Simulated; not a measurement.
## BaGa2H2 (P-3m1)

Computed with DFT PBE, scalar-relativistic, plane waves, PAW.

Cutoff 420 eV; k points 9×9×8 on the computed 5-atom cell (Γ-centred); Gaussian smearing, width 0.10 eV; no spin polarisation.

The structure is relaxed at this level of theory with its symmetry kept. Whether it is the stable form of this composition wasn't checked.

```
Ba Ga H
1.0
     4.55338    0.00000    0.00000
    -2.27669    3.94334    0.00000
     0.00000    0.00000    4.94048
Ba Ga H
1 2 2
Direct
  0.00000 0.00000 0.00000
  0.33333 0.66667 0.46979
  0.66667 0.33333 0.53021
  0.33333 0.66667 0.12570
  0.66667 0.33333 0.87430
```

```
Space group                                                       : P-3m1 (No. 164)
Volume per atom                                                   : 17.74 Å³
Formation energy from the elements' standard states (uncorrected) : -0.453 eV/atom
Kohn–Sham band gap                                                : none (metal)
Density of states at the Fermi level                              : 0.21 states/eV per cell (so small that it hangs on the mesh: a semimetal, or crossings between mesh points)
Löwdin character within 0.5 eV of the Fermi level                 : Ga 4p 67 %, H 1s 7 %, unprojected 21 %
Bulk modulus                                                      : 38 GPa
Its pressure derivative                                           : 4.1
Bader charges (e)                                                 : Ba (1 in the cell) 1.31, Ga (2 in the cell) -0.13, H (2 in the cell) -0.52
```

Spin-orbit coupling is left out, which matters for the bands of heavy elements.

Cost: 9 runs of about 8.6 core-minutes in all, on Arm Neoverse V1 (shared hosts).